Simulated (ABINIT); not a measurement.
# BeNi (Pm-3m) in ABINIT: relaxation of cell and atoms with LDA

Aim: the relaxation of cell and atoms of BeNi with LDA.

Everything below comes from runs of ABINIT 10.8.3 (patched build). Logs are shortened: lines on timing, memory, paths and dates and some standing lists are left out, and cuts for length are marked. The log counts tension as positive stress, the text compression.

**1. Starting point**

It takes space group Pm-3m (No. 221, cubic). Conventional cell: a = 2.587 Å, b = 2.587 Å, c = 2.587 Å, α = 90.00°, β = 90.00°, γ = 90.00°. Ni (site symmetry m-3m) is surrounded by 8 Be at 2.24 Å. Around Be (site symmetry m-3m) lie 8 Ni at 2.24 Å.

The cell comes from a database or a generator and needn't be the stable form of this composition.

**2. Relaxation of cell and atoms, LDA, collinear spin, ferromagnetic start**

Input file run.abi:

```
# Pseudopotentials
pp_dirpath "./"
pseudos "Ni.LDA_PW-JTH.xml, Be.LDA_PW-JTH.xml"

# Structure
acell 3*1.0
rprim
     4.8887207096     0.0000000000     0.0000000000
     0.0000000000     4.8887207096     0.0000000000
     0.0000000000     0.0000000000     4.8887207096
ntypat 2
znucl 28 4
natom 2
typat 1 2
chkprim 0
chksymtnons 0
tolsym 1.0e-6
xred
            1/2            1/2            1/2
            0.0            0.0            0.0

# Plane-wave basis
ecut 41.0
pawecutdg 63.0
ecutsm 0.5

# k points
kptopt 1
ngkpt 8 8 8
nshiftk 1
shiftk 0.0 0.0 0.0

# Exchange and correlation
ixc 7

# Bands and occupations
nband 16
occopt 3
tsmear 0.00183747

# Spin
nsppol 2
spinat
     0.0000000000     0.0000000000     1.0000000000
     0.0000000000     0.0000000000     0.0000000000

# SCF cycle
nstep 80
tolvrs 1.0e-10

# Output
iomode 3
prteig 0
prtebands 0
prtwf 0
prtden 0

# Relaxation
ionmov 2
optcell 2
ntime 50
tolmxf 2.0e-5
dilatmx 1.08
```

Potentials or basis: JTH PAW LDA v2.0.

The run is started by

```sh
$ abinit run.abi > log 2>&1
```

run.abo:

```text
.Version 10.8.3 of ABINIT
 Symmetries : space group Pm -3 m (#221); Bravais cP (primitive cubic)
================================================================================
 Values of the parameters that define the memory need of the present run
     intxc =       0    ionmov =       2      iscf =      17    lmnmax =      18
     lnmax =       6     mgfft =      32  mpssoang =       3    mqgrid =    3001
     natom =       2  nloc_mem =       2    nspden =       2   nspinor =       1
    nsppol =       2      nsym =      48    n1xccc =       1    ntypat =       2
    occopt =       3   xclevel =       1
       mpw =        1861          nfft =       32768          nkpt =          35
 PAW method is used; the additional fine FFT grid is defined by:
   mgfftf=        40    nfftf =     64000
================================================================================
================================================================================

--------------------------------------------------------------------------------
------------- Echo of variables that govern the present computation ------------
--------------------------------------------------------------------------------
 -outvars: echo values of preprocessed input variables --------
            acell      1.0000000000E+00  1.0000000000E+00  1.0000000000E+00 Bohr
              amu      5.86900000E+01  9.01218200E+00
          chkprim           0
      chksymtnons           0
          dilatmx      1.08000000E+00
             ecut      4.10000000E+01 Hartree
           ecutsm      5.00000000E-01 Hartree
           ionmov           2
              ixc           7
         kptrlatt        8    0    0      0    8    0      0    0    8
          kptrlen      3.91097657E+01
            natom           2
            nband          16
            ngfft          32      32      32
          ngfftdg          40      40      40
             nkpt          35
           nspden           2
           nsppol           2
            nstep          80
             nsym          48
            ntime          50
           ntypat           2
           occopt           3
          optcell           2
        pawecutdg      6.30000000E+01 Hartree
           prtden           0
        prtebands           0
           prteig           0
            prtwf           0
            rprim      4.8887207096E+00  0.0000000000E+00  0.0000000000E+00
                       0.0000000000E+00  4.8887207096E+00  0.0000000000E+00
                       0.0000000000E+00  0.0000000000E+00  4.8887207096E+00
          spgroup         221
           spinat      0.0000000000E+00  0.0000000000E+00  1.0000000000E+00
[... 518 lines left out ...]

 cartesian forces (hartree/bohr) at end:
    1     -0.00000000000000    -0.00000000000000    -0.00000000000000
    2     -0.00000000000000    -0.00000000000000    -0.00000000000000
 frms,max,avg= 0.0000000E+00 0.0000000E+00   0.000E+00  0.000E+00  0.000E+00 h/b

 cartesian forces (eV/Angstrom) at end:
    1     -0.00000000000000    -0.00000000000000    -0.00000000000000
    2     -0.00000000000000    -0.00000000000000    -0.00000000000000
 frms,max,avg= 0.0000000E+00 0.0000000E+00   0.000E+00  0.000E+00  0.000E+00 e/A
 length scales=  4.833304204707  4.833304204707  4.833304204707 bohr
              =  2.557674436757  2.557674436757  2.557674436757 angstroms
 Fermi (or HOMO) energy (hartree) =   0.40105   Average Vxc (hartree)=  -0.47958
 Magnetization (Bohr magneton)=  1.61140655E-07
 Total spin up =  1.10000001E+01   Total spin down =  1.09999999E+01
 Eigenvalues (hartree) for nkpt=  35  k points, SPIN UP:
 kpt#   1, nband= 16, wtk=  0.00195, kpt=  0.0000  0.0000  0.0000 (reduced coord)
  -3.37813   -3.19454   -1.93698   -1.93698   -1.93698    0.01058    0.26075    0.26075
   0.35204    0.35204    0.35204    0.66114    0.66114    0.66114    0.94342    0.94342
      occupation numbers for kpt#   1
   1.00000    1.00000    1.00000    1.00000    1.00000    1.00000    1.00000    1.00000
   1.00000    1.00000    1.00000    0.00000    0.00000    0.00000    0.00000    0.00000
 prteigrs : prtvol=0 or 1, do not print more k-points.

 Eigenvalues (hartree) for nkpt=  35  k points, SPIN DOWN:
 kpt#   1, nband= 16, wtk=  0.00195, kpt=  0.0000  0.0000  0.0000 (reduced coord)
  -3.37813   -3.19454   -1.93698   -1.93698   -1.93698    0.01058    0.26075    0.26075
   0.35204    0.35204    0.35204    0.66114    0.66114    0.66114    0.94342    0.94342
      occupation numbers for kpt#   1
   1.00000    1.00000    1.00000    1.00000    1.00000    1.00000    1.00000    1.00000
   1.00000    1.00000    1.00000    0.00000    0.00000    0.00000    0.00000    0.00000
 prteigrs : prtvol=0 or 1, do not print more k-points.

--- !EnergyTerms
iteration_state     : {dtset: 1, itime: 4, icycle: 1, }
comment             : Components of total free energy in Hartree
kinetic             :  3.10777586449762E+01
hartree             :  4.67117191227811E+01
xc                  : -7.51115707153373E+00
Ewald energy        : -1.11741355081226E+02
psp_core            :  4.99083194687444E+00
local_psp           : -1.36661911890799E+02
PAW spherical_terms : -1.25141240282115E+01
internal            : -1.85648238357138E+02
'-kT*entropy'       : -3.61479201061194E-04
total_energy        : -1.85648599836339E+02
total_energy_eV     : -5.05175575617219E+03
...

--- !EnergyTermsDC
iteration_state     : {dtset: 1, itime: 4, icycle: 1, }
comment             : '"Double-counting" decomposition of free energy'
band_energy         : -2.14104545424027E+01
Ewald energy        : -1.11741355081226E+02
psp_core            :  4.99083194687444E+00
xc_dc               : -4.43787494818698E+01
PAW spherical_terms : -1.31085140829493E+01
internal            : -1.85648241241573E+02
'-kT*entropy'       : -3.61479201061194E-04
total_energy_dc     : -1.85648602720775E+02
total_energy_dc_eV  : -5.05175583466168E+03
...

--- !EnergyTermsWithPAWCore
iteration_state     : {dtset: 1, itime: 4, icycle: 1, }
comment             : 'Components of total free energy, including PAW core contributions'
Total energy        : -1.53300318583890E+03
Total energy DC     : -1.53300318872333E+03
Total energy (eV)   : -4.17151418061816E+04
Total energy DC (eV): -4.17151418846711E+04
...

 Cartesian components of stress tensor (hartree/bohr^3)
  sigma(1 1)=  1.55967900E-08  sigma(3 2)=  0.00000000E+00
  sigma(2 2)=  1.55967900E-08  sigma(3 1)=  0.00000000E+00
  sigma(3 3)=  1.55967900E-08  sigma(2 1)=  0.00000000E+00

-Cartesian components of stress tensor (GPa)         [Pressure= -4.5887E-04 GPa]
- sigma(1 1)=  4.58873404E-04  sigma(3 2)=  0.00000000E+00
- sigma(2 2)=  4.58873405E-04  sigma(3 1)=  0.00000000E+00
- sigma(3 3)=  4.58873404E-04  sigma(2 1)=  0.00000000E+00

== END DATASET(S) ==============================================================
================================================================================

 -outvars: echo values of variables after computation  --------
            acell      4.8333042047E+00  4.8333042047E+00  4.8333042047E+00 Bohr
           etotal     -1.8564860272E+02
            fcart     -0.0000000000E+00 -0.0000000000E+00 -0.0000000000E+00
                      -0.0000000000E+00 -0.0000000000E+00 -0.0000000000E+00
           strten      1.5596789998E-08  1.5596790026E-08  1.5596789991E-08
                       0.0000000000E+00  0.0000000000E+00  0.0000000000E+00
           xangst      1.2788372184E+00  1.2788372184E+00  1.2788372184E+00
                       0.0000000000E+00  0.0000000000E+00  0.0000000000E+00
             xred      5.0000000000E-01  5.0000000000E-01  5.0000000000E-01
                       0.0000000000E+00  0.0000000000E+00  0.0000000000E+00
 Calculation completed.
```

Wall time 3.1 min (1 thread of Arm Neoverse V2, shared host); peak memory 0.14 GiB.

What came out:

- Free energy: -5051.7558 eV
- Relaxed volume: 8.37 Å³/atom
- Relaxed cell: a = 2.558 Å, b = 2.558 Å, c = 2.558 Å, α = 90.00°, β = 90.00°, γ = 90.00°
- Space group after relaxing (to 0.05 Å): Pm-3m (No. 221)
- Energy gained by relaxing: 6.4 meV/atom
- Ionic steps: 4
- Pressure after relaxing: 0.0 GPa
- Band gap on the k mesh: none (metal or under the smearing width)
- Net moment: 0.00 μB per cell

The path:
```tsv
step	energy change (eV)	largest force (eV/Å)	pressure (GPa)	volume (Å³)
1	0.0000	0.0000	-6.81	17.31
2	-0.0108	0.0000	-2.80	16.96
3	-0.0128	0.0000	0.18	16.72
4	-0.0128	0.0000	0.00	16.73
```

Final structure:
```
CELL_PARAMETERS angstrom
2.55767 0.00000 0.00000
0.00000 2.55767 0.00000
0.00000 0.00000 2.55767
ATOMIC_POSITIONS crystal
Ni 0.50000 0.50000 0.50000
Be 0.00000 0.00000 0.00000
```

Caveat: small starting moments can end in a higher magnetic state in this program.
